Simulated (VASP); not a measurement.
# Ni3Pt under changes of volume

One of the cells (12.143 Å³/atom); the others are scaled copies at fixed shape and fractional positions:

```
Pt Ni
1.0
     3.64857    0.00000    0.00000
     0.00000    3.64857    0.00000
     0.00000    0.00000    3.64857
Pt Ni
1 3
Direct
  0.00000 0.00000 0.00000
  0.50000 0.50000 0.00000
  0.00000 0.50000 0.50000
  0.50000 0.00000 0.50000
```

The cell comes from a database or a generator and needn't be the stable form of this composition.

```yaml
Program: VASP 6.6.1
Functional: PBE
Potentials_or_basis: VASP PAW PBE potentials, release 64 (Pt, Ni)
Cutoff: 520 eV
k_mesh: 7 × 7 × 7
Occupations: fermi-dirac, width 0.05 eV
Spin: collinear spin, ferromagnetic start
Starting_moments: "[0.0, 1.0, 1.0, 1.0] μB"
```

| volume (Å³/atom) | energy over the lowest point (meV/atom) | pressure (GPa) | moment (μB per cell) |
| --- | --- | --- | --- |
| 11.190 | ? | ? | ? |
| 11.428 | 33.06 | 15.4 | 2.00 |
| 11.666 | 14.53 | 9.8 | 2.03 |
| 12.143 | 0.00 | 0.6 | 2.11 |
| 12.381 | 2.25 | -3.2 | 2.17 |
| 12.619 | 9.79 | -6.6 | 2.24 |

Question: What does the run at 11.190 Å³/atom give?

Answer: Energy over the lowest point 60.40 meV/atom; pressure 21.6 GPa; moment 1.97 μB per cell.

Worked out: A Birch-Murnaghan fit of order 3 (a polynomial in V^(-2/3)) to the other rows has its minimum at 12.17 Å³/atom with B0 = V·E''(V) = 205 GPa and B' = 5.7. It gives 60.50 meV/atom at 11.190 Å³/atom, against the run's 60.40, and -dE/dV = 21.7 GPa, against 21.6. A parabola through the other rows of the moment, of slope 0.0402 μB per Å³/atom there, extrapolates to 1.99 μB, against the run's 1.97.

Energies are extrapolated to zero smearing.

Cost: 6 timed runs behind this (PBE equation of state; inputs of 4 atoms) took 31 to 34 s of wall time each (median 33 s), on one MPI rank of Intel Xeon 6975P-C (Granite Rapids). Launch command: `mpirun -np 1 vasp_std > vasp.out`. The hosts were shared with other jobs, which can slow a run.
